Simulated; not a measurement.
**Cd2TeSe under changes of volume**

One of the cells (32.025 Å³/atom); the others are scaled copies at fixed shape and fractional positions:

```
CELL_PARAMETERS angstrom
4.49985 0.00000 0.00000
0.00000 4.49985 0.00000
0.00000 0.00000 6.32643
ATOMIC_POSITIONS crystal
Te 0.00000 0.00000 0.50000
Cd 0.00000 0.50000 0.23232
Cd 0.50000 0.00000 0.76768
Se 0.50000 0.50000 0.00000
```

The cell comes from a database or a generator and needn't be the stable form of this composition.

```yaml
Program: an electronic-structure code
Functional: PBE
Potentials_or_basis: all-electron LAPW, scalar-relativistic
Cutoff: 259 eV (chosen from the basis error)
Basis_error_allowed: 0.001 eV/atom
k_mesh: 6 × 6 × 4
Occupations: fermi-dirac, width 0.05 eV
Spin: no spin polarisation
```

```tsv
volume (Å³/atom)	energy over the lowest point (meV/atom)	pressure (GPa)	gap on the mesh (eV)	largest force (eV/Å)
30.104	34.49	4.3	0.59	0.022
30.744	19.60	3.1	0.54	0.009
31.385	?	?	?	?
32.025	2.80	1.1	0.46	0.012
32.666	0.00	0.3	0.41	0.021
33.306	0.41	-0.5	0.37	0.029
33.947	3.68	-1.1	0.33	0.036
```

Question: What does the run at 31.385 Å³/atom give?

Answer: Energy over the lowest point 9.20 meV/atom; pressure 2.1 GPa; gap on the mesh 0.50 eV; largest force 0.002 eV/Å.

Worked out: A Birch-Murnaghan fit of order 3 (a polynomial in V^(-2/3)) to the other rows has its minimum at 32.90 Å³/atom with B0 = V·E''(V) = 40 GPa and B' = 4.8 at fixed shape and positions, which overstates the stiffness. It gives 9.18 meV/atom at 31.385 Å³/atom, against the run's 9.20, and -dE/dV = 2.1 GPa, against 2.1. A straight line through the other rows of the gap, of slope -2.16 eV per unit of ln V (its deformation potential), gives 0.50 eV, against the run's 0.50.

Energies are extrapolated to zero smearing.

Caveats: spin-orbit coupling is left out, which moves the levels of the heavy elements.

Timing: 7 timed runs behind this (PBE single point; inputs of 4 atoms) took 21 to 22 s of wall time each (median 21 s), on 2 threads of Intel Xeon 6975P-C (Granite Rapids). Launch command: `dft run input.yaml --threads 2 --pin off --max-ram 6144MiB --backend cpu --events-out ev --progress --plain --runs-dir out`. The hosts were shared, and the program was a development build.
